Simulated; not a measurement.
# SnS2 (Berndtite-2T) under changes of volume

One of the cells (22.432 Å³/atom); the others are scaled copies at fixed shape and fractional positions:

```
CELL_PARAMETERS angstrom
3.63900 0.00000 0.00000
-1.81950 3.15147 0.00000
0.00000 0.00000 5.86800
ATOMIC_POSITIONS crystal
Sn 0.00000 0.00000 0.00000
S 0.66667 0.33333 0.75000
S 0.33333 0.66667 0.25000
```

```yaml
Program: an electronic-structure code
Functional: PBEsol
Potentials_or_basis: all-electron LAPW, scalar-relativistic
Cutoff: 218 eV (chosen from the basis error)
Basis_error_allowed: 0.002 eV/atom
k_mesh: 8 × 8 × 5
Occupations: fermi-dirac, width 0.05 eV
Spin: no spin polarisation
```

| volume (Å³/atom) | energy over the lowest point (meV/atom) | pressure (GPa) | gap on the mesh (eV) | largest force (eV/Å) |
| --- | --- | --- | --- | --- |
| 21.086 | 34.90 | 7.3 | 1.51 | 0.772 |
| 21.535 | 17.76 | 5.0 | 1.46 | 0.528 |
| 21.983 | 6.65 | 3.0 | 1.42 | 0.303 |
| 22.432 | 0.93 | 1.2 | 1.37 | 0.097 |
| 22.880 | 0.00 | -0.5 | 1.33 | 0.093 |
| 23.329 | ? | ? | ? | ? |
| 23.778 | 10.56 | -3.2 | 1.25 | 0.428 |

Problem. What does the run at 23.329 Å³/atom give?

Solution. Energy over the lowest point 3.36 meV/atom; pressure -1.9 GPa; gap on the mesh 1.29 eV; largest force 0.268 eV/Å.

Worked out: A Birch-Murnaghan fit of order 3 (a polynomial in V^(-2/3)) to the other rows has its minimum at 22.75 Å³/atom with B0 = V·E''(V) = 80 GPa and B' = 4.7 at fixed shape and positions, which overstates the stiffness. It gives 3.36 meV/atom at 23.329 Å³/atom, against the run's 3.36, and -dE/dV = -1.9 GPa, against -1.9. A straight line through the other rows of the gap, of slope -2.16 eV per unit of ln V, gives 1.29 eV, against the run's 1.29.

Energies are extrapolated to zero smearing.

Caveats: spin-orbit coupling is left out, which moves the levels of the heavy elements; an odd mesh through Γ misses points on the zone boundary, where band edges often lie; this functional lacks dispersion, which binds the layers, so the pressure and a relaxed spacing across them are unreliable.

Run times: 7 timed runs behind this (PBEsol single point; inputs of 3 atoms) took 7.4 to 7.6 s of wall time each (median 7.5 s), on 2 threads of Arm Neoverse V1. Launch command: `dft run input.yaml --threads 2 --pin off --max-ram 6144MiB --backend cpu --events-out ev --progress --plain --runs-dir out`. The hosts were shared with other jobs. The program was a development build.
